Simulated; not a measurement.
SiNi3 under changes of volume

One of the cells (11.090 Å³/atom); the others are scaled copies at fixed shape and fractional positions:

```
CELL_PARAMETERS angstrom
1.29280 0.74640 7.66199
-1.29280 0.74640 7.66199
0.00000 -1.49280 7.66199
ATOMIC_POSITIONS crystal
Ni 0.25473 0.25473 0.25473
Ni 0.50000 0.50000 0.50000
Ni 0.74527 0.74527 0.74527
Si 0.00000 0.00000 0.00000
```

The cell comes from a database or a generator and needn't be the stable form of this composition.

```yaml
Program: an electronic-structure code
Functional: LDA
Potentials_or_basis: built-in PAW
Cutoff: "420 eV (not typed: the program's choice for these potentials)"
k_mesh: 12 × 12 × 12
Occupations: fermi-dirac, width 0.05 eV
Spin: collinear spin, ferromagnetic start
Starting_moments: "[1.0, 1.0, 1.0, 0.0] μB"
```

```csv
volume (Å³/atom),energy over the lowest point (meV/atom),pressure (GPa),moment (μB per cell),largest force (eV/Å)
10.425,0.00,-0.1,0.00,0.099
10.647,3.60,-4.8,0.00,0.026
10.868,?,?,?,?
11.090,28.25,-12.5,0.20,0.107
11.312,47.87,-15.7,0.32,0.165
11.534,71.62,-18.5,0.41,0.217
11.756,99.04,-20.9,0.47,0.264
```

Task: What does the run at 10.868 Å³/atom give?

Result: Energy over the lowest point 13.26 meV/atom; pressure -8.9 GPa; moment 0.00 μB per cell; largest force 0.043 eV/Å.

Worked out: A Birch-Murnaghan fit of order 3 (a polynomial in V^(-2/3)) to the other rows has its minimum at 10.41 Å³/atom, just outside them, with B0 = V·E''(V) = 234 GPa and B' = 5.0 at fixed shape and positions, which overstates the stiffness. It gives 13.25 meV/atom at 10.868 Å³/atom, against the run's 13.26, and -dE/dV = -9.0 GPa, against -8.9. A parabola through the other rows of the moment, of slope 0.367 μB per Å³/atom there, gives 0.12 μB, against the run's 0.00.

Energies are extrapolated to zero smearing.

Caveats: the PAW data sets come from PBE, with cores solved anew for the run's functional, which leaves a small shift of forces and pressure; the starting moments weren't kept (some runs).

Run times: 7 timed runs behind this (LDA single point; inputs of 4 atoms) took 22 to 51 s of wall time each (median 25 s), on 2 threads of AMD EPYC 7R13 (Zen 3). Launch command: `dft run input.yaml --threads 2 --pin off --max-ram 5632MiB --backend cpu --events-out ev --progress --plain --runs-dir out`. The hosts were shared, so the times are rough. The program was a development build.
